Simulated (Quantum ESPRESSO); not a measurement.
# CuTe (P1) in Quantum ESPRESSO: notebook

Aim: see how the results for CuTe move with the level of theory and the settings. Levels: PBE, vdW-DF-cx. Tasks: single point.

All numbers are computed with Quantum ESPRESSO 7.5; they aren't measurements. Logs are shortened: lines on timing, memory, paths and dates and some standing lists are left out, and cuts for length are marked.

### Step 1. Starting point

The typed cell holds 4 atoms: a = 3.851 Å, b = 3.851 Å, c = 5.606 Å, α = 88.60°, β = 88.60°, γ = 86.60°.

The cell comes from a database or a generator and needn't be the stable form of this composition.

### Step 2. Single point, PBE

Input file run.py:

```python
import numpy as np
from ase.calculators.espresso import Espresso, EspressoProfile
from ase.io import read

atoms = read('CuTe.cif')

input_data = {
    'control': {'calculation': 'scf', 'prefix': 'pwscf', 'outdir': './tmp', 'tprnfor': True, 'tstress': True, 'disk_io': 'nowf'},
    'system': {'ecutwfc': 55.0, 'ecutrho': 440.0, 'nbnd': 25, 'occupations': 'smearing', 'smearing': 'fd', 'degauss': 0.00367493},
    'electrons': {'conv_thr': 8e-10, 'electron_maxstep': 120, 'mixing_beta': 0.5},
}
pseudopotentials = {'Cu': 'Cu.paw.z_11.ld1.psl.v1.0.0-low.upf', 'Te': 'Te_pbe_v1.uspp.F.UPF'}
profile = EspressoProfile(command='pw.x', pseudo_dir='pseudo')
dft = Espresso(profile=profile, input_data=input_data, pseudopotentials=pseudopotentials, kpts=(7, 7, 5), koffset=(0, 0, 0))
atoms.calc = dft

print(f'energy {atoms.get_potential_energy():.8f} eV')
print('forces (eV/A)')
print(np.round(atoms.get_forces(), 6))
print('stress (eV/A^3, Voigt)')
print(np.round(atoms.get_stress(), 8))
print(f'Fermi level {dft.get_fermi_level():.4f} eV')
```

Input file CuTe.cif:

```cif
data_CuTe
_cell_length_a 3.85122945
_cell_length_b 3.85122945
_cell_length_c 5.60580719
_cell_angle_alpha 88.59913389
_cell_angle_beta 88.59913389
_cell_angle_gamma 86.59636784
_space_group_name_H-M_alt 'P1'
_space_group_name_Hall 'P 1'
_space_group_IT_number 1
loop_
_space_group_symop_operation_xyz
'x,y,z'
loop_
_atom_site_label
_atom_site_type_symbol
_atom_site_symmetry_multiplicity
_atom_site_Wyckoff_symbol
_atom_site_fract_x
_atom_site_fract_y
_atom_site_fract_z
_atom_site_occupancy
Cu1 Cu 1 a 0.6469160600 0.4902778300 0.1762540600 1
Cu2 Cu 1 a 0.2461906300 0.4344435700 0.7020666600 1
Te1 Te 1 a 0.2839500000 0.3707223900 0.2890377900 1
Te2 Te 1 a 0.8229433100 0.7045562000 0.8326414900 1
```

Potentials or basis: SSSP 1.3 efficiency PBE.

Run with:

```bash
$ OMP_NUM_THREADS=1 python run.py
```

What it wrote:

```text
energy -6502.24800677 eV
forces (eV/A)
[[ 51.775753  15.036395 -19.555238]
 [  7.886211  -5.134848  -1.806266]
 [-53.014633 -17.504513  22.682126]
 [ -6.647332   7.602966  -1.320622]]
stress (eV/A^3, Voigt)
[-1.12454108 -0.1961304  -0.43508827  0.11615796  0.50988322 -0.19525264]
Fermi level 8.8240 eV
```

espresso.pwi:

```text
&CONTROL
   calculation      = 'scf'
   tstress          = .true.
   tprnfor          = .true.
   outdir           = './tmp'
   prefix           = 'pwscf'
   disk_io          = 'nowf'
   pseudo_dir       = 'pseudo'
/
&SYSTEM
   nbnd             = 25
   ecutwfc          = 55.0
   ecutrho          = 440.0
   occupations      = 'smearing'
   degauss          = 0.00367493
   smearing         = 'fd'
   ntyp             = 2
   nat              = 4
   ibrav            = 0
/
&ELECTRONS
   electron_maxstep = 120
   conv_thr         = 8e-10
   mixing_beta      = 0.5
/
&IONS
/
&CELL
/
&FCP
/
&RISM
/
ATOMIC_SPECIES
Cu 63.546 Cu.paw.z_11.ld1.psl.v1.0.0-low.upf
Te 127.6 Te_pbe_v1.uspp.F.UPF

K_POINTS automatic
7 7 5  0 0 0

CELL_PARAMETERS angstrom
3.85122945000000 0.00000000000000 0.00000000000000
0.22864616386807 3.84443613658697 0.00000000000000
0.13704679466694 0.12913816490633 5.60264364045152

ATOMIC_POSITIONS angstrom
Cu 2.6276773810 1.9076029325 0.9874886884  
Cu 1.1436864457 1.7608541599 3.9334293078  
Te 1.2179325573 1.4625443625 1.6193757360  
Te 3.4445484308 2.8161471096 4.6649935487
```

espresso.pwo:

```text
This program is part of the open-source Quantum ESPRESSO suite
     for quantum simulation of materials; please cite
         "P. Giannozzi et al., J. Phys.:Condens. Matter 21 395502 (2009);
         "P. Giannozzi et al., J. Phys.:Condens. Matter 29 465901 (2017);
         "P. Giannozzi et al., J. Chem. Phys. 152 154105 (2020);
     in publications or presentations arising from this work. More details at

Warning: card &CELL ignored
Warning: card &FCP ignored
Warning: card &RISM ignored

     file Cu.paw.z_11.ld1.psl.v1.0.0-low.upf: wavefunction(s)  4S 3D renormalized

     G-vector sticks info
     --------------------
     sticks:   dense  smooth     PW     G-vecs:    dense   smooth      PW
     Sum        1855     931    273                87283    30831    4885

     Using Slab Decomposition

     bravais-lattice index     =            0
     lattice parameter (alat)  =       7.2778  a.u.
     unit-cell volume          =     559.7855 (a.u.)^3
     number of atoms/cell      =            4
     number of atomic types    =            2
     number of electrons       =        34.00
     number of Kohn-Sham states=           25
     kinetic-energy cutoff     =      55.0000  Ry
     charge density cutoff     =     440.0000  Ry
     scf convergence threshold =      8.0E-10
     mixing beta               =       0.5000
     number of iterations used =            8  plain     mixing
     Exchange-correlation= SLA  PW   PBE  PBE
                           (   1   4   3   4   0   0   0)

     celldm(1)=   7.277769  celldm(2)=   0.000000  celldm(3)=   0.000000
     celldm(4)=   0.000000  celldm(5)=   0.000000  celldm(6)=   0.000000

     crystal axes: (cart. coord. in units of alat)
               a(1) = (   1.000000   0.000000   0.000000 )
               a(2) = (   0.059370   0.998236   0.000000 )
               a(3) = (   0.035585   0.033532   1.454768 )

     reciprocal axes: (cart. coord. in units 2 pi/alat)
               b(1) = (  1.000000 -0.059475 -0.023090 )
               b(2) = (  0.000000  1.001767 -0.023090 )
               b(3) = (  0.000000  0.000000  0.687395 )

     PseudoPot. # 1 for Cu read from file:
     Cu.paw.z_11.ld1.psl.v1.0.0-low.upf
     Pseudo is Projector augmented-wave + core cor, Zval = 11.0
     Generated using &quot;atomic&quot; code by A. Dal Corso  v.6.3MaX
     Shape of augmentation charge: PSQ
     Using radial grid of 1199 points,  6 beta functions with:
                l(1) =   0
                l(2) =   0
                l(3) =   1
                l(4) =   1
                l(5) =   2
                l(6) =   2
     Q(r) pseudized with 0 coefficients

     PseudoPot. # 2 for Te read from file:
     Te_pbe_v1.uspp.F.UPF
     Pseudo is Ultrasoft + core correction, Zval =  6.0
     Generated by new atomic code, or converted to UPF format
     Using radial grid of  891 points,  5 beta functions with:
                l(1) =   0
                l(2) =   0
                l(3) =   1
                l(4) =   1
                l(5) =   2
     Q(r) pseudized with  6 coefficients,  rinner =    1.800   1.800   1.800
                                                       1.800   1.800

     atomic species   valence    mass     pseudopotential
     Cu               11.00    63.54600     Cu( 1.00)
     Te                6.00   127.60000     Te( 1.00)

     No symmetry found

   Cartesian axes

     site n.     atom                  positions (alat units)
         1        Cu     tau(   1) = (   0.6822957   0.4953231   0.2564087  )
         2        Cu     tau(   2) = (   0.2969666   0.4572187   1.0213438  )
         3        Te     tau(   3) = (   0.3162451   0.3797604   0.4204828  )
         4        Te     tau(   4) = (   0.8944023   0.7312333   1.2112998  )

     number of k points=   123  Fermi-Dirac smearing, width (Ry)=  0.0037

     Number of k-points >= 100: set verbosity='high' to print them.

     Dense  grid:    87283 G-vectors     FFT dimensions: (  50,  50,  72)

     Smooth grid:    30831 G-vectors     FFT dimensions: (  36,  36,  50)

     Initial potential from superposition of free atoms

     starting charge      33.9991, renormalised to      34.0000
     Starting wfcs are   26 randomized atomic wfcs

     Self-consistent Calculation

     iteration #  1     ecut=    55.00 Ry     beta= 0.50
     Davidson diagonalization with overlap
     ethr =  1.00E-02,  avg # of iterations =  5.6

     Threshold (ethr) on eigenvalues was too large:
     Diagonalizing with lowered threshold

     Davidson diagonalization with overlap
     ethr =  1.45E-04,  avg # of iterations =  6.6

     total energy              =    -477.89381175 Ry
     estimated scf accuracy    <       0.05554632 Ry

     iteration #  2     ecut=    55.00 Ry     beta= 0.50
     Davidson diagonalization with overlap
     ethr =  1.63E-04,  avg # of iterations =  2.1

     total energy              =    -477.88844554 Ry
     estimated scf accuracy    <       0.09649975 Ry

     iteration #  3     ecut=    55.00 Ry     beta= 0.50
     Davidson diagonalization with overlap
     ethr =  1.63E-04,  avg # of iterations =  2.0

     total energy              =    -477.90487170 Ry
     estimated scf accuracy    <       0.01313181 Ry

     iteration #  4     ecut=    55.00 Ry     beta= 0.50
     Davidson diagonalization with overlap
     ethr =  3.86E-05,  avg # of iterations =  1.6

     total energy              =    -477.90615461 Ry
     estimated scf accuracy    <       0.00119400 Ry

     iteration #  5     ecut=    55.00 Ry     beta= 0.50
     Davidson diagonalization with overlap
     ethr =  3.51E-06,  avg # of iterations =  6.0

     total energy              =    -477.90641165 Ry
     estimated scf accuracy    <       0.00024402 Ry

     iteration #  6     ecut=    55.00 Ry     beta= 0.50
     Davidson diagonalization with overlap
     ethr =  7.18E-07,  avg # of iterations =  2.3

     total energy              =    -477.90644821 Ry
     estimated scf accuracy    <       0.00003321 Ry

     iteration #  7     ecut=    55.00 Ry     beta= 0.50
     Davidson diagonalization with overlap
     ethr =  9.77E-08,  avg # of iterations =  2.0

     total energy              =    -477.90645494 Ry
     estimated scf accuracy    <       0.00000151 Ry

     iteration #  8     ecut=    55.00 Ry     beta= 0.50
     Davidson diagonalization with overlap
     ethr =  4.44E-09,  avg # of iterations =  4.2

     total energy              =    -477.90645550 Ry
     estimated scf accuracy    <       0.00000017 Ry

     iteration #  9     ecut=    55.00 Ry     beta= 0.50
     Davidson diagonalization with overlap
     ethr =  4.92E-10,  avg # of iterations =  2.3

     total energy              =    -477.90645554 Ry
     estimated scf accuracy    <       0.00000002 Ry

     iteration # 10     ecut=    55.00 Ry     beta= 0.50
     Davidson diagonalization with overlap
     ethr =  4.78E-11,  avg # of iterations =  2.9

     total energy              =    -477.90645554 Ry
     estimated scf accuracy    <          1.9E-09 Ry

     iteration # 11     ecut=    55.00 Ry     beta= 0.50
     Davidson diagonalization with overlap
     ethr =  5.69E-12,  avg # of iterations =  2.8

     End of self-consistent calculation

     Number of k-points >= 100: set verbosity='high' to print the bands.

     the Fermi energy is     8.8240 ev

!    total energy              =    -477.90645554 Ry
     estimated scf accuracy    <          1.1E-10 Ry
     smearing contrib. (-TS)   =      -0.00167989 Ry
     internal energy E=F+TS    =    -477.90477565 Ry

     The total energy is F=E-TS. E is the sum of the following terms:
     one-electron contribution =    -132.61328582 Ry
     hartree contribution      =     102.52333122 Ry
     xc contribution           =    -119.22155161 Ry
     ewald contribution        =    -148.82160347 Ry
     one-center paw contrib.   =    -179.77166596 Ry

     convergence has been achieved in  11 iterations

     Forces acting on atoms (cartesian axes, Ry/au):

     atom    1 type  1   force =     2.01375636    0.58482270   -0.76057771
     atom    2 type  1   force =     0.30672480   -0.19971380   -0.07025255
     atom    3 type  2   force =    -2.06194109   -0.68081722    0.88219430
     atom    4 type  2   force =    -0.25854006    0.29570832   -0.05136403

     Total force =     3.280993     Total SCF correction =     0.000011

     Computing stress (Cartesian axis) and pressure

          total   stress  (Ry/bohr**3)                   (kbar)     P=      937.68
   0.01224780   0.00212657  -0.00555333         1801.71      312.83     -816.92
   0.00212657   0.00213613  -0.00126512          312.83      314.23     -186.11
  -0.00555333  -0.00126512   0.00473871         -816.92     -186.11      697.09

=------------------------------------------------------------------------------=
   JOB DONE.
=------------------------------------------------------------------------------=
```

Run time: 80 s. Hardware: 1 thread of AMD EPYC 9R45 (Zen 5), shared host; peak memory 0.52 GiB.

Results:

| Quantity | Value |
| --- | --- |
| Free energy | -6502.2486 eV |
| Pressure | 93.8 GPa |
| Largest force | 60.261 eV/Å |
| Band gap on the k mesh | none (metal or under the smearing width) |

Forces on the atoms (eV/Å):
```
Cu   51.776  15.036 -19.555
Cu    7.886  -5.135  -1.806
Te  -53.015 -17.505  22.682
Te   -6.647   7.603  -1.321
```

Stress tensor (GPa, compression positive):
```
180.17  31.28 -81.69
 31.28  31.42 -18.61
-81.69 -18.61  69.71
```

Levels at points of the mesh, in eV from the Fermi level:
| k point | band 14 | band 15 | band 16 | band 17 | band 18 | band 19 | band 20 | band 21 |
| --- | --- | --- | --- | --- | --- | --- | --- | --- |
| (0.00, 0.00, 0.00) | -1.77 | -0.93 | -0.28 | 0.55 | 1.86 | 2.33 | 3.76 | 4.69 |

Caveat: the pressure on the cell as given is tens of GPa; forces of over 1 eV/Å show positions far from the minimum, so gaps and moduli don't describe the material at rest.

### Step 3. Single point, vdW-DF-cx

Changes to run.py since step 2:

```diff
@@ -4,3 +4,3 @@
 
-atoms = read('CuTe.cif')
+atoms = read('CuTe.xyz')
 
@@ -8,3 +8,3 @@
     'control': {'calculation': 'scf', 'prefix': 'pwscf', 'outdir': './tmp', 'tprnfor': True, 'tstress': True, 'disk_io': 'nowf'},
-    'system': {'ecutwfc': 55.0, 'ecutrho': 440.0, 'nbnd': 25, 'occupations': 'smearing', 'smearing': 'fd', 'degauss': 0.00367493},
+    'system': {'ecutwfc': 55.0, 'ecutrho': 440.0, 'nbnd': 25, 'input_dft': 'vdw-df-cx', 'occupations': 'smearing', 'smearing': 'mv', 'degauss': 0.00999582},
     'electrons': {'conv_thr': 8e-10, 'electron_maxstep': 120, 'mixing_beta': 0.5},
```

Input file CuTe.xyz:

```xyz
4
Lattice="-1.9483800000 2.0149650000 -2.6411550000 -1.9483800000 2.0149650000 2.6411550000 3.8967600000 4.0299300000 0.0000000000" Properties=species:S:1:pos:R:3 pbc="T T T"
Cu    -1.5288660606      3.0016974106     -0.4137058444
Cu     1.4096512154      4.2007335859      0.4972051937
Te    -0.1492396927      2.4839440134      0.2291793317
Te     0.2684545573      6.4333449700     -0.3126787075
```

Potentials or basis: SSSP 1.3 efficiency PBE.

Run with:

```bash
$ OMP_NUM_THREADS=1 python run.py
```

It took 2.3 min on 1 thread of AMD EPYC 9R45 (Zen 5), shared host; peak memory 0.53 GiB.

It converged, with:

| Property | Result |
| --- | --- |
| Free energy | -6442.6128 eV |
| Pressure | 90.2 GPa |
| Largest force | 60.206 eV/Å |
| Band gap on the k mesh | none (metal or under the smearing width) |

Forces in eV/Å, atoms in the order of the input:
```
Cu  -47.458  20.862 -24.536
Cu   -2.823   0.338  -9.022
Te   51.439 -20.537  23.602
Te   -1.158  -0.663   9.956
```

Stress tensor (GPa, compression positive):
```
172.59 -38.46  80.39
-38.46  31.30 -22.40
 80.39 -22.40  66.57
```

Levels at points of the mesh, in eV from the Fermi level:
```
           k point  band 13  band 14  band 15  band 16  band 17  band 18  band 19  band 20  band 21  band 22
(0.00, 0.00, 0.00)    -3.31    -1.76    -0.94    -0.28     0.57     1.87     2.32     3.76     4.69     5.75
```

Caveat: the potentials were made for another functional, which shifts forces and pressure; the pressure on the cell as given is tens of GPa.
